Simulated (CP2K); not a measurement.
Runs of CP2K 2026.2 on Si2Ni. Symmetry: Fm-3m, No. 225, cubic system. The conventional cell has a = 5.406 Å, b = 5.406 Å, c = 5.406 Å, α = 90.00°, β = 90.00°, γ = 90.00°. Ni (site symmetry m-3m) is surrounded by 8 Si at 2.34 Å. Si (site symmetry -43m) has 4 Ni at 2.34 Å as nearest neighbours. 

| task | level | potentials or basis | cell | smearing | EPS_DEFAULT | NGRIDS | points a segment of the path (NPOINTS) | bands added on the path | CUTOFF of the grids | pressure (GPa) | moment (μB) |
| --- | --- | --- | --- | --- | --- | --- | --- | --- | --- | --- | --- |
| band structure | PBE | GTH_POTENTIALS Ni GTH-PBE-q18; POTENTIAL_UZH Si GTH-PBE-q4; TZVP-MOLOPT-SR-GTH, TZVP-MOLOPT-PBE-GTH basis | as given | fermi-dirac 0.01 eV | 1.0E-9 | 4 | 8 | 4 | 600 Ry | 4.0 | 0.00 |
| band structure | r2SCAN | POTENTIAL_UZH Ni GTH-SCAN-q18, Si GTH-SCAN-q4; TZVP-MOLOPT-SR-GTH, TZVP-MOLOPT-SCAN-GTH basis | as given | fermi-dirac 0.0259 eV | 1.0E-9 | 4 | 6 | 4 | 850 Ry | -1.3 | 0.00 |
| single point | PBE | GTH_POTENTIALS Ni GTH-PBE-q18; POTENTIAL_UZH Si GTH-PBE-q4; TZVP-MOLOPT-SR-GTH, TZVP-MOLOPT-PBE-GTH basis | as given | fermi-dirac 0.05 eV | 1.0E-10 | 4 | - | - | 600 Ry | (b) | 0.00 |
| band structure | PBEsol | GTH_POTENTIALS Ni GTH-PBE-q18; POTENTIAL_UZH Si GTH-PBE-q4; TZVP-MOLOPT-SR-GTH, TZVP-MOLOPT-PBE-GTH basis | as given | fermi-dirac 0.01 eV | 1.0E-10 | 4 | 6 | 2 | 600 Ry | (a) | 0.00 |
| single point | PBE | GTH_POTENTIALS Ni GTH-PBE-q18; POTENTIAL_UZH Si GTH-PBE-q4; TZVP-MOLOPT-SR-GTH, TZVP-MOLOPT-PBE-GTH basis | atoms moved at random, drawn with an rms of 0.05 Å | fermi-dirac 0.05 eV | 1.0E-10 | 5 | - | - | 600 Ry | 4.1 | 0.00 |
| band structure | LDA | GTH_POTENTIALS Ni GTH-PADE-q18, Si GTH-PADE-q4; TZVP-MOLOPT-SR-GTH, TZVP-MOLOPT-PBE-GTH basis | as given | fermi-dirac 0.0259 eV | 1.0E-10 | 4 | 8 | 2 | 600 Ry | -4.8 | 0.00 |

Alike in all rows: spin collinear, ferromagnetic start; k mesh 9 × 9 × 9.

Question: Fill in the values left out.

Answer: (a) 0.6; (b) 3.9.

Caveats: the basis of atomic orbitals isn't converged, which shifts pressures, moduli and gaps; the potentials were made for another functional, which shifts forces and pressure (some runs).

Wall time of the runs with 3 atoms in the input: LDA band structure, 2.6 min on one thread; PBE band structure, 2.7 min on one thread; PBEsol band structure, 3.1 min on one thread; PBE single point (2 runs), 2.5 to 3.8 min each on 2 threads; r2SCAN band structure, 6.6 min on one thread. They ran on Arm Neoverse V2. Launch command of the longest: `OMP_NUM_THREADS=1 cp2k.psmp -i si2ni_bands.inp -o si2ni_bands.out`. This isn't a like-for-like benchmark. The hosts were shared with other jobs.
